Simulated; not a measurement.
# HgSe: pressure against volume

One table from this session's results is given with a row withheld; the runs are named, their logs left out.

Method: DFT PBEsol, scalar-relativistic.

### The structure to begin with

Symmetry: F-43m, No. 216, cubic system. The conventional cell has a = 6.072 Å, b = 6.072 Å, c = 6.072 Å, α = 90.00°, β = 90.00°, γ = 90.00°. Hg (site symmetry -43m) has 4 Se at 2.63 Å as nearest neighbours. Se (site symmetry -43m) is surrounded by 4 Hg at 2.63 Å.

Coordinates:

```cif
data_structure
_symmetry_space_group_name_H-M 'P 1'
_symmetry_Int_Tables_number 1
_cell_length_a 4.2936
_cell_length_b 4.2936
_cell_length_c 4.2936
_cell_angle_alpha 60.000
_cell_angle_beta 60.000
_cell_angle_gamma 60.000
_cell_volume 55.97
loop_
_atom_site_label
_atom_site_type_symbol
_atom_site_fract_x
_atom_site_fract_y
_atom_site_fract_z
_atom_site_occupancy
Hg1 Hg 0.00000 0.00000 0.00000 1
Se1 Se 0.75000 0.75000 0.75000 1
```

Atoms are numbered in the order of the input: Hg1, Se2.

The first run:

input.yaml

```yaml
crystal:
  lattice:
    - [0.0, 2.9740234261, 2.9740234261]
    - [2.9740234261, 0.0, 2.9740234261]
    - [2.9740234261, 2.9740234261, 0.0]
  atoms:
    - { symbol: Hg, position: [0.0, 0.0, 0.0] }
    - { symbol: Se, position: [0.75, 0.75, 0.75] }
kpoints:
  mp_grid: { grid: [9, 9, 9] }
  band_path:
    path:
      - [0.0, 0.0, 0.0]
      - [-0.5, -0.5, 0.0]
      - [-0.375, -0.375, 0.25]
      - [-0.375, 0.0, 0.375]
      - [0.0, 0.0, 0.0]
      - [0.0, 0.0, 0.5]
      - [-0.5, -0.25, 0.25]
      - [-0.5, -0.5, 0.0]
    npoints: 5
scf:
  occupations: { method: fermi_dirac, width: 0.02 }
hamiltonian:
  xc: pbesol
  pseudopotentials: { kind: all_electron, lapw: { basis_error: 0.00025 } }
output:
  forces: true
  stress: true
  eigenvalues: true
```

On the command line:

```
$ dft run input.yaml --threads 1 --pin off --max-ram 3072MiB --backend cpu --events-out ev --progress --plain --runs-dir out
```

Steps of the session up to this table: Volume × 0.94, LAPW; Volume × 0.94, PAW; Volume × 0.94, crystal datasets; Volume × 0.98, LAPW; Volume × 0.98, PAW; Volume × 0.98, crystal datasets; Volume × 1.01, LAPW; Volume × 1.01, PAW; Volume × 1.01, crystal datasets; Volume × 1.04, LAPW; Volume × 1.04, PAW; Volume × 1.04, crystal datasets.

One of the session's tables, all rows but one given; the rest of the session is left out.

It belongs to the step «The equation of state». 

| method | volume (Å³/atom) | pressure (GPa) |
| --- | --- | --- |
| LAPW | 26.305 | 5.99 |
| LAPW | 27.424 | 2.95 |
| LAPW | 28.264 | 1.10 |
| LAPW | 29.103 | -0.46 |
| PAW | 26.305 | 5.97 |
| PAW | 27.424 | ? |
| PAW | 28.264 | 1.09 |
| PAW | 29.103 | -0.46 |
| crystal datasets | 26.305 | 5.99 |
| crystal datasets | 27.424 | 2.95 |
| crystal datasets | 28.264 | 1.10 |
| crystal datasets | 29.103 | -0.45 |

**Question.** Estimate the row for PAW, 27.424.

**Answer.** pressure (GPa): 2.94. In the column «pressure (GPa)» it lies between crystal datasets, 28.264 (1.10) and LAPW, 27.424 (2.95).

Limits of these values: Warnings in the runs' records: gradients without spin orbit, crystal datasets made.

Run times: 12 timed runs behind this (inputs of 2 atoms) needed 3.1 to 23 s of wall time each (median 5.1 s), on one thread of Intel Xeon 6975P-C (Granite Rapids). The hosts were shared, so the times are rough. The program was a development build.
